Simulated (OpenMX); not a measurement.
MgAl2C2:

```
Al Mg C
1.0
     3.37700    0.00000    0.00000
    -1.68850    2.92457    0.00000
     0.00000    0.00000    5.81700
Al Mg C
2 1 2
Direct
  0.66667 0.33333 0.62270
  0.33333 0.66667 0.37730
  0.00000 0.00000 0.00000
  0.66667 0.33333 0.26540
  0.33333 0.66667 0.73460
```

Base run:

| Property | Result |
| --- | --- |
| Program | OpenMX 3.8.5 |
| Functional | PBE |
| Dispersion | D4 |
| Potentials or basis | OpenMX 2013 PBE set, Al7.0-s2p2d1, Mg7.0-s3p2d1, C6.0-s2p2d1, grid cutoff 500 Ry |
| k mesh | 7 × 7 × 5 |
| Occupations | fermi-dirac, width 0.05 eV |
| Spin | no spin polarisation |

Its results: band gap on the k mesh 1.66 eV, indirect (least direct gap 2.58 eV); pressure -0.9 GPa; largest force 3.040 eV/Å.

Task: After a change of settings the same cell gave: band gap on the k mesh 1.66 eV, indirect (least direct gap 2.58 eV); pressure -1.8 GPa; largest force 3.040 eV/Å. Which change was it?
A. dispersion from D4 to none
B. dispersion from D4 to D3(BJ)
C. dispersion from D4 to D3

Result: B.

Caveats: an odd mesh through Γ misses points on the zone boundary, where band edges often lie; the basis of atomic orbitals isn't converged, which shifts pressures, moduli and gaps; forces of over 1 eV/Å show positions far from the minimum, so gaps and moduli don't describe the material at rest.

Wall times with 5 atoms in the input: PBE+D3(BJ) single point, 2.5 min; PBE+D3 single point, 2.5 min; PBE single point, 2.5 min; PBE+D4 single point, 2.6 min. They ran on one thread of Arm Neoverse V2. This isn't a like-for-like benchmark. The hosts were shared with other jobs.
